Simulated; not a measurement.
# Pb (P6_3/mmc): a series of runs

The runs below take Pb through relaxation of cell and atoms, with PBEsol.

Everything below comes from runs of the program. Logs are shortened: lines on timing, memory, paths and dates and some standing lists are left out, and cuts for length are marked.

## 1. The structure

The structure is hexagonal, space group P6_3/mmc (No. 194). The conventional cell has a = 3.524 Å, b = 3.524 Å, c = 11.495 Å, α = 90.00°, β = 90.00°, γ = 120.00°. Pb (site symmetry -6m2) is surrounded by 12 Pb at 3.52 Å. Around Pb (site symmetry -3m) lie 12 Pb at 3.52 Å.

This isn't the form of Pb at room conditions, which is fcc.

## 2. Relaxation of cell and atoms, PBEsol, target pressure 5 GPa, at which the enthalpy is minimised

input.yaml reads:

```yaml
crystal:
  lattice:
    - [3.5243661423, 0.0, 0.0]
    - [-1.7621830712, 3.0521906115, 0.0]
    - [0.0, 0.0, 11.49524181]
  atoms:
    - { symbol: Pb, position: [0.6666666667, 0.3333333333, 0.75] }
    - { symbol: Pb, position: [0.0, 0.0, 0.5] }
    - { symbol: Pb, position: [0.3333333333, 0.6666666667, 0.25] }
    - { symbol: Pb, position: [0.0, 0.0, 0.0] }
hamiltonian:
  xc: pbesol
  pseudopotentials: { kind: paw }
kpoints:
  mp_grid: { grid: [9, 9, 3] }
scf:
  occupations: { method: fermi_dirac, width: 0.05 }
output:
  forces: true
  stress: true
  eigenvalues: true
relax:
  f_tol: 0.01
  max_steps: 40
  cell: { stress_tol: 0.05, p_target: 5.0 }
```

Potentials or basis: built-in PAW.

The run is started by

```console
$ dft run input.yaml --threads 2 --pin off --max-ram 5632MiB --backend cpu --events-out ev --progress --plain --runs-dir out
```

What it wrote:

```text
Warning: RAYON_NUM_THREADS=2 ignored (pool sized by the plan → 2); use --threads N
Engine: dft, x86_64-unknown-linux-gnu
Pseudopotentials: kind: paw
Pseudopotential: Pb, paw, valence charge 14, recommended cutoff 420 eV (normal), Pb.paw
Functional definition: PBEsol
  exchange = pbesol_x
  correlation = pbesol_c
Crystal: 4 atoms, lattice volume = 123.655 Å³
Basis set: ecut = 420 eV, 2385 PW (Γ), exchange–correlation on 48×48×160 points (8 copies of the dense FFT grid, shifted against one another)
Bands: 34, of which v1, the nominal top of the filled ones, is band 28 counted from 1 (27 counted from 0)
Symmetry: 24 space group operations
Space group: P63/mmc (ITA 194), of the structure as read, at distance tolerance 5.0e-5 Å
k-points: 24 of 243
Non-local potential: Pb, projectors of the file, l = 0: 2, l = 1: 2, l = 2: 2, l = 3: 2
PAW form: soft (Blöchl's): semilocal exchange-correlation on the pseudo side does not see the compensation charge
PAW frozen core: Pb, regenerated for the run's functional, and the local potential with it (the file was generated under x = pbe(κ = 0.804, μ = 0.2195149727645171), c = pbe(β = 0.06672455060314922))
PAW one-centre angular grid: Pb, 590 points (default); XC on 64 Gauss nodes
Initial density: superposition of atomic densities (neutral atoms: chi_scale 0, normalization atom), corrected by the library's trained network
Initial wavefunctions: pseudopotential atomic-orbital guess
Functional: x = pbesol(κ = 0.804, μ = 0.12345679012345678), c = pbesol(β = 0.046)
SCF iter   1: F=—  HF=-47019.788943 eV  |F-HF|=—  |Δ(HF+E_count)|=         —  Δρ=2.19e-3  dr2=9.97e-3  ethr=1.77e-3  ⟨swp⟩=8.6  Hψ=4098  notcnv=0  defer=1
preconditioner: auto → Resta (q_TF=auto, 2.391 Å⁻¹)  ε∞=3.4  [insulator: Δε(μ)=0.233 eV  Ē_g=16.017 eV  σ=0.050 eV  W_gap=0.73  n_scr=38 (ndim 8)  ℏωp=25.0 eV  f_vac=0.000  D(μ)=1.05/eV (n_scr^D=4)  ε∞_Penn≈3.4]
SCF iter   2: F=—  HF=-47019.786423 eV  |F-HF|=—  |Δ(HF+E_count)|=   2.52e-3  Δρ=8.66e-4  dr2=1.27e-3  ethr=1.78e-5  ⟨swp⟩=2.3  Hψ=1688  notcnv=0  defer=5
SCF iter   3: F=—  HF=-47019.786014 eV  |F-HF|=—  |Δ(HF+E_count)|=   4.09e-4  Δρ=1.39e-4  dr2=2.80e-5  ethr=2.27e-6  ⟨swp⟩=2.0  Hψ=1449  notcnv=0  defer=5
SCF iter   4: F=—  HF=-47019.786005 eV  |F-HF|=—  |Δ(HF+E_count)|=   9.35e-6  Δρ=4.33e-5  dr2=3.00e-6  ethr=4.99e-8  ⟨swp⟩=2.0  Hψ=1016  notcnv=0  defer=5
iter 5 did not close the SCF: its close was put off for the readings that it lacked (scf_convergence_deferred on its scf_iter line)
SCF iter   5: F=-47019.786005 eV  HF=-47019.786005 eV  |F-HF|=7.49e-10  |Δ(HF+E_count)|=  2.11e-10  Δρ=7.42e-6  dr2=5.24e-8  ethr=5.36e-9  ⟨swp⟩=2.6  Hψ=1398  notcnv=0  defer=5
SCF iter   6: F=-47019.786005 eV  HF=-47019.786005 eV  |F-HF|=1.46e-11  |Δ(HF+E_count)|=   5.94e-9  Δρ=1.44e-6  dr2=1.50e-9  ethr=9.36e-11  ⟨swp⟩=5.1  Hψ=3485  notcnv=0
SCF 1 converged in 6 iterations: F = -47019.786005 eV  dr2 = 1.50e-9
relax step   1: F+E_penalty+E_count = -47019.78600485 eV  Δ(F+E_penalty+E_count) = +0.000e0 eV  max|allowed force component| = 9.946e-17 eV/Å  Δτ_max = 0.0000 Å  P = -1.517 GPa  Ω = 123.655 Å³  (6 SCF iters, dr2 threshold 1.00e-7 eV, accepted)
[... 44 lines left out ...]
SCF converged after 5 iterations
Free energy (F): -47019.670057 eV
Harris-Foulkes:  -47019.670057 eV  (|F-HF|=1.46e-11)
Internal energy: -47019.662908 eV  (E = F + TS)
E sigma→0 (E₀):  -47019.666482 eV
Entropy (-TS):   -0.007148 eV (-1.787 meV/atom)
Fermi energy:    12.329838 eV
--- Per-component energies (eV) ---
  E_band       = -74.306887
  E_kinetic    = 1162.999736
  E_local      = -3803.689974  (includes V_loc(G=0)·N_el)
  E_nonlocal   = 1406.819982
  E_hartree    = 1518.824682
  E_xc         = -879.398897
  E_vxc        = -535.442261  (∫ρ·V_xc dr)
  E_paw        = -41023.229341  (= ΣΔE_a)
  E_vpaw       = -1342.643752  (= ΣTr[D̂ρ^β])
  E_aug_tail   = 0.000183  (compensation charges beyond the density's cutoff)
  E_ewald      = -5402.237746
  E_core_change = 0.248466  (= ΣΔE_core)
  E_smearing   = -0.007148  (= −TS)
  E_closure    = 0.000000  (closes the sum)
  Σ components = -47019.670057   (vs F -47019.670057, Δ=0.00e0)
--- Forces (eV/Å), atoms counted from 1 ---
  atom   1  Pb    -0.00000000     0.00000000    -0.00000000
  atom   2  Pb     0.00000000     0.00000000     0.00000000
  atom   3  Pb     0.00000000    -0.00000000     0.00000000
  atom   4  Pb     0.00000000    -0.00000000    -0.00000000
  max |Σ_I F_I| component: 4.63e-18 eV/Å
--- Stress (GPa, compression-positive) ---
        4.966598      -0.000000      -0.000000
       -0.000000       4.966598       0.000000
       -0.000000       0.000000       4.975675
  P = ⅓ Tr σ = 4.9696 GPa (49.696 kbar)
--- Band table (eV; the first three rows and the last of 24) ---
  k-point 0: bands = ["-4.8582", "-4.8347", "-4.7940", "-4.7940", "-4.7862", "-4.7841", "-4.7665", "-4.7665", "-4.7598", "-4.7598", "-4.7052", "-4.7052", "-4.6148", "-4.6148", "-4.5744", "-4.5744", "-4.4970", "-4.4970", "-4.4269", "-4.4269", "-0.1606", "1.1509", "1.1928", "4.0503", "7.5645", "13.1577", "13.1646", "18.4983", "18.4983", "19.3975", "19.3975", "19.4566", "19.4566", "20.4877"]
  k-point 1: bands = ["-4.8530", "-4.8414", "-4.7881", "-4.7881", "-4.7848", "-4.7839", "-4.7748", "-4.7748", "-4.7472", "-4.7472", "-4.7206", "-4.7206", "-4.6057", "-4.6057", "-4.5868", "-4.5868", "-4.4745", "-4.4745", "-4.4409", "-4.4409", "-0.0135", "0.4304", "2.1854", "3.3483", "8.5725", "10.6481", "15.9361", "18.6151", "18.6151", "18.7648", "18.9451", "18.9451", "19.9500", "19.9500"]
  k-point 2: bands = ["-4.8432", "-4.8360", "-4.7935", "-4.7895", "-4.7866", "-4.7586", "-4.7576", "-4.7383", "-4.7370", "-4.7289", "-4.6972", "-4.6675", "-4.6447", "-4.6262", "-4.5713", "-4.5667", "-4.5140", "-4.5002", "-4.4576", "-4.4232", "0.0745", "1.3840", "1.4259", "4.2264", "7.8441", "13.2950", "13.2963", "16.2136", "17.3334", "17.4082", "17.5761", "18.7829", "18.8265", "18.9866"]
  k-point 23: bands = ["-4.8716", "-4.8716", "-4.8270", "-4.7790", "-4.7265", "-4.7265", "-4.6678", "-4.6467", "-4.6467", "-4.6402", "-4.6207", "-4.6207", "-4.5571", "-4.5571", "-4.5315", "-4.5315", "-4.4553", "-4.4335", "-4.4323", "-4.4323", "5.1409", "5.1873", "5.1873", "5.3124", "9.3650", "9.3650", "9.8737", "10.7183", "10.7183", "10.8613", "11.8235", "11.8235", "14.6334", "15.4886"]
--- Relaxed structure (4 steps of the walk, 4 accepted, 1 SCFs on fresh bases) ---
  F+E_penalty+E_count = -47019.67005662 eV   max|allowed force component| = 6.014e-17 eV/Å   (the final SCF, on the basis selected at the relaxed cell)
  cell:  # Å, volume = 109.9369 Å³
    - [3.382363051424181, 2.7704363279360497e-11, -4.891694175765905e-18]
    - [-1.6911815257360834, 2.9292123273413404, 2.445847087917657e-18]
    - [-1.595498456752873e-17, 2.014524975480021e-32, 11.096147558004583]
  atoms:
    - { symbol: Pb, position: [0.6666666666666669, 0.33333333333333337, 0.7500000000000001] }
    - { symbol: Pb, position: [-7.703719777548943e-34, -2.1033307870398244e-35, 0.5] }
    - { symbol: Pb, position: [0.3333333333333334, 0.6666666666666669, 0.25] }
    - { symbol: Pb, position: [-4.545950223523512e-34, -6.30999236095619e-35, 8.867918725696539e-36] }
```

Wall time 6.6 s (2 threads of Intel Xeon 6975P-C (Granite Rapids), shared host); peak memory 0.49 GiB.

Results:

```
Free energy                                            : -47019.6701 eV
Relaxed volume                                         : 27.48 Å³/atom
Relaxed cell                                           : a = 3.382 Å, b = 3.382 Å, c = 11.096 Å, α = 90.00°, β = 90.00°, γ = 120.00°
Space group after relaxing (to 0.05 Å)                 : P6_3/mmc (No. 194)
Energy change on relaxing (the enthalpy is what falls) : +29.0 meV/atom
Ionic steps                                            : 5
Pressure after relaxing                                : 5.0 GPa
Band gap on the k mesh                                 : none (metal or under the smearing width)
```

The path:
```
step  energy change (eV)  largest force (eV/Å)  volume (Å³)
   1              0.0000                0.0000       123.65
   2              0.2265                0.0000       106.94
   3              0.0962                0.0000       110.55
   4              0.1145                0.0000       109.94
   5              0.1159                0.0000       109.94
```

Final structure:
```yaml
crystal:
  lattice:
    - [3.38236, 0.00000, 0.00000]
    - [-1.69118, 2.92921, 0.00000]
    - [0.00000, 0.00000, 11.09615]
  atoms:
    - { symbol: Pb, position: [0.66667, 0.33333, 0.75000] }
    - { symbol: Pb, position: [0.00000, 0.00000, 0.50000] }
    - { symbol: Pb, position: [0.33333, 0.66667, 0.25000] }
    - { symbol: Pb, position: [0.00000, 0.00000, 0.00000] }
```

Caveat: the plane-wave basis is chosen anew once the cell has moved, so the energies of steps on either side of that aren't comparable; the PAW data sets come from PBE, with cores solved anew for the run's functional, which leaves a small shift of forces and pressure. Spin-orbit coupling is left out, which matters for the levels of Pb.

## 3. Relaxation of cell and atoms, PBEsol, target pressure 10 GPa, at which the enthalpy is minimised

Edit input.yaml of step 2 so:

```diff
@@ -21,2 +21,6 @@
   eigenvalues: true
+  write_density: true
+  write_potential: true
+  elf: true
+  volumetric_format: npy
 relax:
@@ -24,2 +28,2 @@
   max_steps: 40
-  cell: { stress_tol: 0.05, p_target: 5.0 }
+  cell: { stress_tol: 0.05, p_target: 10.0 }
```

Potentials or basis: built-in PAW.

The run is started by

```console
$ dft run input.yaml --threads 2 --pin off --max-ram 5632MiB --backend cpu --events-out ev --progress --plain --runs-dir out
```

Wall time 8.4 s (2 threads of Intel Xeon 6975P-C (Granite Rapids), shared host); peak memory 0.49 GiB.

Results (log left out):

```yaml
Free_energy: -47019.3710 eV
Relaxed_volume: 25.85 Å³/atom
Relaxed_cell: a = 3.315 Å, b = 3.315 Å, c = 10.863 Å, α = 90.00°, β = 90.00°, γ = 120.00°
Space_group_after_relaxing_to_0.05_Å: P6_3/mmc (No. 194)
Energy_change_on_relaxing_the_enthalpy_is_what_falls: +103.7 meV/atom
Ionic_steps: 6
Pressure_after_relaxing: 10.0 GPa
Band_gap_on_the_k_mesh: none (metal or under the smearing width)
```

The path:
| step | energy change (eV) | largest force (eV/Å) | volume (Å³) |
| --- | --- | --- | --- |
| 1 | 0.0000 | 0.0000 | 123.65 |
| 2 | 0.2383 | 0.0000 | 106.68 |
| 3 | 0.4838 | 0.0000 | 102.33 |
| 4 | 0.4096 | 0.0000 | 103.46 |
| 5 | 0.4131 | 0.0000 | 103.41 |
| 6 | 0.4150 | 0.0000 | 103.41 |

Final structure:
```
CELL_PARAMETERS angstrom
3.31541 0.00000 0.00000
-1.65770 2.87123 0.00000
0.00000 0.00000 10.86304
ATOMIC_POSITIONS crystal
Pb 0.66667 0.33333 0.75000
Pb 0.00000 0.00000 0.50000
Pb 0.33333 0.66667 0.25000
Pb 0.00000 0.00000 0.00000
```

Levels at points of the mesh, in eV from the Fermi level:
```
           k point  band 26  band 27  band 28  band 29  band 30  band 31
(0.00, 0.00, 0.00)     0.93     0.93     6.50     6.50     7.48     7.48
```

Caveat: the volume moved by over 15 %; the plane-wave basis is chosen anew once the cell has moved, so the energies of steps on either side of that aren't comparable; the PAW data sets come from PBE, with cores solved anew for the run's functional, which leaves a small shift of forces and pressure. The run has no spin-orbit coupling, so splittings on Pb are missing.

## 4. Relaxation of cell and atoms, PBEsol, target pressure 20 GPa, at which the enthalpy is minimised

Edit input.yaml of step 3 so:

```diff
@@ -21,6 +21,2 @@
   eigenvalues: true
-  write_density: true
-  write_potential: true
-  elf: true
-  volumetric_format: npy
 relax:
@@ -28,2 +24,2 @@
   max_steps: 40
-  cell: { stress_tol: 0.05, p_target: 10.0 }
+  cell: { stress_tol: 0.05, p_target: 20.0 }
```

The run is started by

```console
$ dft run input.yaml --threads 2 --pin off --max-ram 5632MiB --backend cpu --events-out ev --progress --plain --runs-dir out
```

Wall time 9.1 s (2 threads of Intel Xeon 6975P-C (Granite Rapids), shared host); peak memory 0.49 GiB.

The run converged. Its results:

```
Free energy                                            : -47018.5723 eV
Relaxed volume                                         : 23.66 Å³/atom
Relaxed cell                                           : a = 3.220 Å, b = 3.220 Å, c = 10.542 Å, α = 90.00°, β = 90.00°, γ = 120.00°
Space group after relaxing (to 0.05 Å)                 : P6_3/mmc (No. 194)
Energy change on relaxing (the enthalpy is what falls) : +303.4 meV/atom
Ionic steps                                            : 7
Pressure after relaxing                                : 20.0 GPa
Band gap on the k mesh                                 : none (metal or under the smearing width)
```

The path:
```csv
step,energy change (eV),largest force (eV/Å),volume (Å³)
1,0.0000,0.0000,123.65
2,0.2439,0.0000,106.56
3,1.6648,0.0000,91.40
4,1.1506,0.0000,95.14
5,1.2108,0.0000,94.65
6,1.2116,0.0000,94.64
7,1.2138,0.0000,94.64
```

Final structure:
```
Pb
1.0
     3.21980    0.00000    0.00000
    -1.60990    2.78843    0.00000
     0.00000    0.00000   10.54151
Pb
4
Direct
  0.66667 0.33333 0.75000
  0.00000 0.00000 0.50000
  0.33333 0.66667 0.25000
  0.00000 0.00000 0.00000
```

Levels at points of the mesh, in eV from the Fermi level:
```csv
k point,band 24,band 25,band 26,band 27,band 28,band 29,band 30,band 31,band 32,band 33
"(0.00, 0.00, 0.00)",-8.49,-5.71,1.08,1.08,7.00,7.00,8.11,8.11,8.12,8.12
```

Caveat: the volume moved by over 15 %; the plane-wave basis is chosen anew once the cell has moved, so the energies of steps on either side of that aren't comparable; the PAW data sets come from PBE, with cores solved anew for the run's functional, which leaves a small shift of forces and pressure.

## 5. Relaxation of cell and atoms, PBEsol, target pressure 30 GPa, at which the enthalpy is minimised

Edit input.yaml of step 4 so:

```diff
@@ -21,2 +21,6 @@
   eigenvalues: true
+  write_density: true
+  write_potential: true
+  elf: true
+  volumetric_format: npy
 relax:
@@ -24,2 +28,2 @@
   max_steps: 40
-  cell: { stress_tol: 0.05, p_target: 20.0 }
+  cell: { stress_tol: 0.05, p_target: 30.0 }
```

The run is started by

```console
$ dft run input.yaml --threads 2 --pin off --max-ram 5632MiB --backend cpu --events-out ev --progress --plain --runs-dir out
```

Wall time 10 s (2 threads of Intel Xeon 6975P-C (Granite Rapids), shared host); peak memory 0.51 GiB.

It converged, with:

| Item | Value |
| --- | --- |
| Free energy | -47017.6491 eV |
| Relaxed volume | 22.16 Å³/atom |
| Relaxed cell | a = 3.151 Å, b = 3.151 Å, c = 10.314 Å, α = 90.00°, β = 90.00°, γ = 120.00° |
| Space group after relaxing (to 0.05 Å) | P6_3/mmc (No. 194) |
| Energy change on relaxing (the enthalpy is what falls) | +534.2 meV/atom |
| Ionic steps | 7 |
| Pressure after relaxing | 30.0 GPa |
| Band gap on the k mesh | none (metal or under the smearing width) |

Step by step:
| step | energy change (eV) | largest force (eV/Å) | volume (Å³) |
| --- | --- | --- | --- |
| 1 | 0.0000 | 0.0000 | 123.65 |
| 2 | 0.2459 | 0.0000 | 106.52 |
| 3 | 1.7013 | 0.0000 | 91.17 |
| 4 | 2.3325 | 0.0000 | 87.63 |
| 5 | 2.1272 | 0.0000 | 88.70 |
| 6 | 2.1347 | 0.0000 | 88.66 |
| 7 | 2.1369 | 0.0000 | 88.66 |

Final structure:
```
Pb
1.0
     3.15055    0.00000    0.00000
    -1.57527    2.72845    0.00000
     0.00000    0.00000   10.31362
Pb
4
Direct
  0.66667 0.33333 0.75000
  0.00000 0.00000 0.50000
  0.33333 0.66667 0.25000
  0.00000 0.00000 0.00000
```

Levels at points of the mesh, in eV from the Fermi level:
```csv
k point,band 25,band 26,band 27,band 28,band 29,band 30,band 31,band 32
"(0.00, 0.00, 0.00)",-6.19,1.16,1.16,7.36,7.36,8.54,8.54,8.58
```

Caveat: the volume moved by over 15 %; the plane-wave basis is chosen anew once the cell has moved, so the energies of steps on either side of that aren't comparable; the PAW data sets come from PBE, with cores solved anew for the run's functional, which leaves a small shift of forces and pressure. Spin-orbit coupling is left out, which matters for the levels of Pb.

## 6. Overview

| cell | target pressure (GPa) | gap on the mesh (eV) | pressure (GPa) |
| --- | --- | --- | --- |
| relaxed to 5 GPa | 5 | none | 5.0 |
| relaxed to 10 GPa | 10 | none | 10.0 |
| relaxed to 20 GPa | 20 | none | 20.0 |
| relaxed to 30 GPa | 30 | none | 30.0 |

Alike in all rows: task relaxation of cell and atoms; level PBEsol; potentials or basis built-in PAW; no spin polarisation; k mesh 9 × 9 × 3; cutoff (eV) 420; smearing fermi-dirac 0.05 eV.

Caveats: the plane-wave basis is chosen anew once the cell has moved, so the energies of steps on either side of that aren't comparable; the PAW data sets come from PBE, with cores solved anew for the run's functional, which leaves a small shift of forces and pressure; the volume moved by over 15 % (some runs).

Absolute energies hang on the potentials; compare differences alone.
